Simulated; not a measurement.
CrCl3:

```
Cr Cl
1.0
     2.99806    1.73093    5.96174
    -2.99806    1.73093    5.96174
     0.00000   -3.46186    5.96174
Cr Cl
2 6
Cartesian
  0.0000 0.0000 5.9642
  0.0000 0.0000 11.9210
  1.9326 0.1176 10.5879
  1.0681 -1.6149 7.2973
  -1.9326 -0.1176 7.2973
  -0.8645 -1.7325 10.5879
  0.8645 1.7325 7.2973
  -1.0681 1.6149 10.5879
```

The cell is a database's computed one.

Base run:

| Property | Result |
| --- | --- |
| Program | unnamed code |
| Functional | PBEsol |
| Potentials or basis | built-in PAW |
| Cutoff | 420 eV |
| Density cutoff | 1680 eV |
| k mesh | 6 × 6 × 6 |
| Occupations | fermi-dirac, width 0.05 eV |
| Spin | collinear spin, ferromagnetic start |
| Starting moments | [3.0, 3.0, 0.0, 0.0, 0.0, 0.0, 0.0, 0.0] μB |
| Hubbard terms | Cr d U = 1 eV |

Its results: band gap on the k mesh 1.86 eV, indirect (least direct gap 1.92 eV); pressure -1.4 GPa; net moment 6.00 μB per cell; site moments Cr +2.70; Cl -0.03 μB; largest force 0.249 eV/Å.

**Question.** The run is repeated on the same cell with these changes: hubbard terms from Cr d U = 1 eV to Cr d U = 6 eV. What comes out?

**Answer.** Band gap on the k mesh 2.27 eV, indirect (least direct gap 2.30 eV); pressure 1.3 GPa; net moment 6.00 μB per cell; site moments Cr +2.96; Cl -0.11 μB; largest force 0.183 eV/Å.

Caveats: the magnetic or orbital state may not be the lowest; only a ferromagnetic start was run, and an antiferromagnetic order may lie lower in energy; the PAW data sets come from PBE, with cores solved anew for the run's functional, which leaves a small shift of forces and pressure; the density of states is complete only up to the lowest level of the last band computed.

A k mesh can miss the band edges.

Not every run made on this cell is shown here.

Timing: of two timed runs behind this (inputs of 8 atoms), the shorter took 59 s of wall time and the longer 65 s, on 4 threads of Arm Neoverse V2. Launch command: `dft run input.yaml --threads 4 --pin off --max-ram 11264MiB --backend cpu --events-out ev --progress --plain --runs-dir out`. The hosts were shared, and the program was a development build.
